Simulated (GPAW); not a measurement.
PtSe2 (Sudovikovite):

```xyz
3
Lattice="3.7240 0.0000 0.0000 -1.8620 3.2251 0.0000 0.0000 0.0000 5.0620" Properties=species:S:1:pos:R:3 pbc="T T T"
Pt    0.0000    0.0000    0.0000
Se    1.8620    1.0750    3.7965
Se    0.0000    2.1501    1.2655
```

| Property | Result |
| --- | --- |
| Program | GPAW 26.7.0 |
| Task | relaxation of cell and atoms |
| Functional | PBE |
| Potentials or basis | GPAW PAW data sets (gpaw-data 1.2.1) |
| Cutoff | 600 eV |
| Basis | pw |
| k mesh | 6 × 6 × 4 |
| Occupations | fermi-dirac, width 0.05 eV |
| Spin | no spin polarisation |

At the start: pressure 7.4 GPa; volume 20.27 Å³/atom.

Task: Where does the relaxation end?

Result: Over 17 steps the energy falls by 37.7 meV/atom and the volume is 26.00 Å³/atom (+28.3 %); space group P-3m1 (No. 164, to 0.05 Å).

Step by step:
| step | energy change (eV) | largest force (eV/Å) | pressure (GPa) | volume (Å³) |
| --- | --- | --- | --- | --- |
| 1 | 0.0000 | 0.6119 | 7.40 | 60.80 |
| 2 | -0.0402 | 0.3451 | 4.92 | 61.61 |
| 3 | -0.0723 | 0.0994 | 0.77 | 63.24 |
| 4 | -0.0733 | 0.1298 | 0.38 | 63.46 |
| 5 | -0.0749 | 0.1465 | -0.09 | 63.84 |
| 6 | -0.0769 | 0.1212 | -0.38 | 64.30 |
| 7 | -0.0786 | 0.0554 | -0.30 | 64.61 |
| 8 | -0.0794 | 0.0024 | -0.04 | 64.67 |
| 9 | -0.0800 | 0.0284 | 0.18 | 64.67 |
| 10 | -0.0811 | 0.0664 | 0.50 | 64.72 |
| 11 | -0.0836 | 0.1144 | 0.92 | 65.00 |
| 12 | -0.0880 | 0.1599 | 1.32 | 65.81 |
| 13 | -0.0946 | 0.1356 | 1.33 | 67.25 |
| 14 | -0.1050 | 0.1210 | 1.27 | 71.09 |
| 15 | -0.1099 | 0.0502 | 0.72 | 73.79 |
| 16 | -0.1126 | 0.0041 | 0.16 | 76.36 |
| 17 | -0.1131 | 0.0095 | 0.06 | 78.01 |

Final structure:
```cif
data_structure
_symmetry_space_group_name_H-M 'P 1'
_symmetry_Int_Tables_number 1
_cell_length_a 3.7533
_cell_length_b 3.7533
_cell_length_c 6.3944
_cell_angle_alpha 90.000
_cell_angle_beta 90.000
_cell_angle_gamma 120.000
_cell_volume 78.01
loop_
_atom_site_label
_atom_site_type_symbol
_atom_site_fract_x
_atom_site_fract_y
_atom_site_fract_z
_atom_site_occupancy
Pt1 Pt 0.00000 0.00000 0.00000 1
Se1 Se 0.66667 0.33333 0.79581 1
Se2 Se 0.33333 0.66667 0.20419 1
```

Caveat: the real-space grid changes only in steps as the cell moves; the volume moved by over 15 % at a fixed basis, so the end points are rough; this functional lacks dispersion, which binds the layers, so the pressure and a relaxed spacing across them are unreliable, and here the layers came unbound.

The PBE cell relaxation behind this (3 atoms in its input) took 3.1 min (wall time) on one thread of AMD EPYC 9R45 (Zen 5). The host was shared with other jobs.
